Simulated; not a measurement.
CSO: the change of pressure and force along direction with displacement

All atoms of one element of a crystal moved along a line, all else fixed, by plane-wave density functional theory with PAW datasets, free energies less that of the undisturbed cell, pressure positive in compression; scalar-relativistic. The results are calculated, by an electronic-structure code.

The cell before atoms are moved (space group R3m, No. 160):
```
CSO
1.0
      3.2940     1.9018     2.0235
     -3.2940     1.9018     2.0235
      0.0000    -3.8036     2.0235
C S O
1 1 1
Direct
  0.79770 0.79770 0.79770
  0.54100 0.54100 0.54100
  0.99150 0.99150 0.99150
```

Settings of every row: functional PBEsol; dispersion none; spin none; wave cutoff 420 eV; k mesh 6x6x6; occupations gaussian; smearing width 0.05 eV; k shift 0x0x0; start as given; moved element O; direction 0, 0, -1 Cartesian unit vector.

Limits: reference crystal is not relaxed; the cell comes from a prototype or a list of computed structures and needn't be the stable phase.

| row | displacement (Å) | pressure (GPa) | force along direction (eV/Å summed over the moved atoms) | energy change (eV a cell) |
| --- | --- | --- | --- | --- |
| 1 | -0.1 | -6.972 | 7.12 | 0.4392 |
| 2 | -0.075 | -5.678 | 5.98 | 0.275 |
| 3 | -0.05 | -4.205 | 4.58 | 0.1424 |
| 4 | -0.025 | -2.532 | 2.90 | 0.0482 |
| 5 | 0 | -0.639 | 0.89 | 0 |
| 6 | 0.025 | ? | ? | ? |
| 7 | 0.05 | 3.911 | -4.33 | 0.0785 |
| 8 | 0.075 | 6.629 | -7.68 | 0.2274 |
| 9 | 0.0875 | 8.116 | -9.57 | 0.335 |
| 10 | 0.1 | 9.694 | -11.63 | 0.4674 |

Question: what pressure and force along direction should row 6 give?

Worked fit of pressure. Take t = displacement, in Å. The shown rows have t = -0.1, -0.075, -0.05, -0.025, 0, 0.05, 0.075, 0.0875, 0.1. Least squares give pressure = −0.6301 + 82.605 × t + 198.34 × t² GPa; a straight line predicts inner rows, each left out in turn, worse (root mean square 0.68 against 0.062 GPa). The rows lie off it by -0.065, 0.032, 0.059, 0.039, -0.009, -0.085, -0.052, 0.000, 0.080 (root mean square 0.054 GPa), a smooth pattern that one more power would take up: the form is only approximate. The withheld row has t = 0.025, so the fit gives −0.6301 + 82.605 × (0.025) + 198.34 × (0.025)² = 1.559 GPa.

The calculation gave 1.499 GPa. The fit lies 0.060 GPa (4 % of the value, 0.36 % of the column's range) above it; its largest miss of a shown row is 0.085 GPa.

Worked fit of force along direction. Take t = displacement, in Å. The shown rows have t = -0.1, -0.075, -0.05, -0.025, 0, 0.05, 0.075, 0.0875, 0.1. Least squares give force along direction = 0.874 − 92.21 × t − 311 × t² eV/Å summed over the moved atoms; a straight line predicts inner rows, each left out in turn, worse (root mean square 1.1 against 0.13 eV/Å summed over the moved atoms). The rows lie off it by 0.14, -0.06, -0.13, -0.08, 0.02, 0.18, 0.11, 0.01, -0.17 (root mean square 0.12 eV/Å summed over the moved atoms), a smooth pattern that one more power would take up: the form is only approximate. The withheld row has t = 0.025, so the fit gives 0.874 − 92.21 × (0.025) − 311 × (0.025)² = -1.63 eV/Å summed over the moved atoms.

The calculation gave -1.50 eV/Å summed over the moved atoms. The fit lies 0.13 eV/Å summed over the moved atoms (8.7 % of the value, 0.69 % of the column's range) below it; its largest miss of a shown row is 0.18 eV/Å summed over the moved atoms.

The other values of row 6: energy change 0.0067 eV a cell.
